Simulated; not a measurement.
Runs of the program on C. Symmetry: C2/m, No. 12, monoclinic system. Conventional cell: a = 4.255 Å, b = 2.457 Å, c = 3.765 Å, α = 90.00°, β = 111.49°, γ = 90.00°. C (site symmetry m) has 3 C at 1.42 Å as nearest neighbours. This is a stacking variant of graphite.

```tsv
task	level	cell	cutoff (eV)	points for each segment of the path	gap on the mesh (eV)	pressure (GPa)	relaxed volume (Å³/atom)	largest force (eV/Å)
relaxation of cell and atoms	HSE03	relaxed	420	-	3.25	0.0	(b)	-
band structure	HSEsol	as given	420	4	-	-4.1	-	0.01
band structure	HSE03	as given	420	4	-	(c)	-	0.01
relaxation of cell and atoms	HSE06	relaxed	420	-	3.38	0.0	10.69	-
band structure	HSE06	as given	420	4	-	-2.0	-	0.01
band structure	r2SCANh	as given	500	4	-	-2.0	-	0.01
band structure	r2SCAN50	as given	500	4	-	(a)	-	0.02
relaxation of cell and atoms	PBE0	relaxed	420	-	4.02	0.0	10.69	-
```

Alike in all rows: potentials or basis built-in PAW; no spin polarisation; k mesh 7 × 7 × 4; smearing fermi-dirac 0.05 eV; the mesh is coarse, so values aren't converged.

Estimate the missing entries.

(a) -8.6; (b) 10.72; (c) -1.7.

Caveats: all runs use coarse meshes; the PAW data sets come from PBE, with cores solved anew for the run's functional, which leaves a small shift of forces and pressure; the thresholds are loose for stress (some runs); the volume moved by over 15 % (some runs); odd divisions of the mesh miss points on the zone boundary, where band edges often lie, so the gap on the mesh can be too wide (some runs); the plane-wave basis is chosen anew once the cell has moved, so the energies of steps on either side of that aren't comparable (some runs); this functional lacks dispersion, which binds the layers, so the pressure and a relaxed spacing across them are unreliable, and here the layers came unbound (some runs); this functional lacks dispersion, which binds the layers, so the pressure and a relaxed spacing across them are unreliable (some runs).

A k mesh can miss the band edges.

Run times: 8 timed runs behind this (inputs of 2 atoms) took 25 s to 4.3 min of wall time each (median 73 s), on 2 threads of various AMD EPYC, Arm Neoverse and Intel Xeon processors, plus one NVIDIA H100 GPU for 5 of the runs. Of these: r2SCANh band structure, 25 s on one NVIDIA H100 GPU, with 2 threads; HSEsol band structure, 53 s on one NVIDIA H100 GPU, with 2 threads; PBE0 cell relaxation, 3 min on 2 threads; HSE03 cell relaxation, 4.3 min on one NVIDIA H100 GPU, with 2 threads. The times give a sense of scale, and aren't a controlled comparison. The hosts were shared, so the times are rough. The program was a development build.
